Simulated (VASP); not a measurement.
The system is HfSeS.

```xyz
3
Lattice="3.7020 0.0000 0.0000 -1.8510 3.2061 0.0000 0.0000 0.0000 6.2832" Properties=species:S:1:pos:R:3 pbc="T T T"
Hf    0.0000    0.0000    6.2085
Se    0.0000    2.1374    1.5236
S     1.8510    1.0687    4.8342
```

The cell comes from a database or a generator and needn't be the stable form of this composition.

- Program: VASP 6.6.1
- Task: single point
- Functional: PBE
- Potentials or basis: VASP PAW PBE potentials, release 64 (Hf_pv, Se, S)
- Cutoff: 520 eV
- k mesh: 8 × 8 × 5
- Occupations: fermi-dirac, width 0.05 eV
- Spin: no spin polarisation

On this cell: pressure 1.4 GPa; largest force 0.264 eV/Å; band gap on the k mesh 0.81 eV, indirect (least direct gap 1.63 eV).

The same run follows on a disturbed copy (atoms moved at random, drawn with an rms of 0.05 Å):

```
Hf Se S
1.0
     3.70204    0.00000    0.00000
    -1.85102    3.20606    0.00000
     0.00000    0.00000    6.28316
Hf Se S
1 1 1
Direct
  0.00056 0.00069 0.98486
  0.34013 0.67782 0.24726
  0.68580 0.34842 0.76137
```

**Question.** What does the disturbed cell give?

**Answer.** The energy moves by +2.6 meV/atom; pressure -0.5 GPa; largest force 0.297 eV/Å; band gap on the k mesh 0.66 eV, indirect (least direct gap 1.58 eV).

Forces on the atoms (eV/Å):
```
Hf   0.070  0.120  0.103
Se   0.091  0.009 -0.283
S   -0.161 -0.129  0.180
```

Stress tensor (GPa, compression positive):
```
-0.64 -0.27  0.79
-0.27 -0.27  0.42
 0.79  0.42 -0.64
```

Caveats: spin-orbit coupling is left out, which moves the levels of the heavy elements; an odd mesh through Γ misses points on the zone boundary, where band edges often lie; this functional lacks dispersion, which binds the layers, so the pressure and a relaxed spacing across them are unreliable (some runs).

Of two timed runs behind this (PBE single point; inputs of 3 atoms), the shorter took 38 s of wall time and the longer 2.2 min, on one MPI rank of AMD EPYC 9R45 (Zen 5). Launch command: `mpirun -np 1 vasp_std > vasp.out`. The hosts were shared with other jobs, which can slow a run.
